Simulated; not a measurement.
Set up this calculation, as the native input.

```
Task                                : band structure
Functional                          : PBEsol
Potentials or basis                 : built-in PAW
Cutoff                              : 420 eV (not typed: the program's choice for these potentials)
k mesh                              : 7 × 7 × 7
Occupations                         : fermi-dirac, width 0.05 eV
Spin                                : non-collinear spin, ferromagnetic start, spin-orbit coupling
Starting moments                    : [[0.0, 0.0, 0.0], [1.732, 1.732, 1.732], [0.0, 0.0, 0.0], [0.0, 0.0, 0.0], [0.0, 0.0, 0.0]] μB
Path                                : [["G", "X", "M", "G", "R", "X"], ["M", "R"]]
Points for each segment of the path : 14
```

Crystal: SrFeO3.

```
Sr Fe O
1.0
     3.82881    0.00000    0.00000
     0.00000    3.82881    0.00000
     0.00000    0.00000    3.82881
Sr Fe O
1 1 3
Cartesian
  0.0000 0.0000 0.0000
  1.9144 1.9144 1.9144
  1.9144 1.9144 0.0000
  1.9144 0.0000 1.9144
  0.0000 1.9144 1.9144
```

The cell is a database's computed one.

These files were run (other wordings do the same):

input.yaml

```yaml
crystal:
  lattice:
    - [3.8288137933, 0.0, 0.0]
    - [0.0, 3.8288137933, 0.0]
    - [0.0, 0.0, 3.8288137933]
  atoms:
    - { symbol: Sr, position: [0.0, 0.0, 0.0] }
    - { symbol: Fe, position: [0.5, 0.5, 0.5], spin: 3.0, spin_axis: [1.732, 1.732, 1.732] }
    - { symbol: O, position: [0.5, 0.5, 0.0] }
    - { symbol: O, position: [0.5, 0.0, 0.5] }
    - { symbol: O, position: [0.0, 0.5, 0.5] }
hamiltonian:
  xc: pbesol
  pseudopotentials: { kind: paw_fr }
magnetization:
  noncollinear: true
  spin_orbit: true
kpoints:
  mp_grid: { grid: [7, 7, 7] }
  band_path:
    path:
      - [[0.0, 0.0, 0.0], [0.0, 0.5, 0.0], [0.5, 0.5, 0.0], [0.0, 0.0, 0.0], [0.5, 0.5, 0.5], [0.0, 0.5, 0.0]]
      - [[0.5, 0.5, 0.0], [0.5, 0.5, 0.5]]
    npoints: 14
scf:
  occupations: { method: fermi_dirac, width: 0.05 }
  n_extra_bands: 12
output:
  forces: true
  stress: true
  eigenvalues: true
  fatbands: false
```

Potentials or basis: built-in PAW.

Launch:

```bash
$ dft run input.yaml --threads 2 --pin off --max-ram 5632MiB --backend cpu --events-out ev --progress --plain --runs-dir out
```

Results of the run:

* Pressure: -6.2 GPa
* Band gap on the k mesh: none (metal or under the smearing width)
* Net moment: 3.33 μB per cell
* Absolute moment: 3.41 μB per cell

Caveat: the pressure holds a Pulay correction of +0.7 GPa for the finite cutoff; a cell with one magnetic atom can't hold antiferromagnetic order, which such compounds often take; semilocal functionals often make such compounds metallic where correlation or magnetic order opens a gap, which also shifts bond lengths; the PAW data sets come from PBE, with cores solved anew for the run's functional, which leaves a small shift of forces and pressure; the thresholds are loose for stress.

Wall time 2.2 min on 2 threads of AMD EPYC 7571 (shared host), peak memory 0.72 GiB.
